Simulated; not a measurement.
Crystal: NiPt.

```xyz
2
Lattice="1.3536 0.7815 4.2296 -1.3536 0.7815 4.2296 0.0000 -1.5630 4.2296" Properties=species:S:1:pos:R:3 pbc="T T T"
Pt    0.0000    0.0000    6.3445
Ni    0.0000    0.0000    0.0000
```

The cell comes from a database or a generator and needn't be the stable form of this composition.

Base run:

| Item | Value |
| --- | --- |
| Program | unnamed code |
| Functional | PBEsol |
| Potentials or basis | built-in PAW |
| Cutoff | 420 eV (not typed: the program's choice for these potentials) |
| k mesh | 11 × 11 × 11 |
| Occupations | fermi-dirac, width 0.05 eV |
| Spin | no spin polarisation |

Its results: band gap on the k mesh none (metal or under the smearing width); pressure -8.7 GPa.

Question: The run is repeated on the same cell with these changes: spin from no spin polarisation to collinear spin, random start. What comes out?

Answer: Band gap on the k mesh none (metal or under the smearing width); pressure -7.2 GPa; net moment 1.03 μB per cell; site moments Pt +0.25; Ni +0.83 μB.

Caveats: the PAW data sets come from PBE, with cores solved anew for the run's functional, which leaves a small shift of forces and pressure.

Run times: of two timed runs behind this (PBEsol single point; inputs of 2 atoms), the shorter took 2.7 s of wall time and the longer 7.7 s, on 2 threads of Arm Neoverse V2. Launch command: `dft run input.yaml --threads 2 --pin off --max-ram 5632MiB --backend cpu --events-out ev --progress --plain --runs-dir out`. The hosts were shared, and the program was a development build.
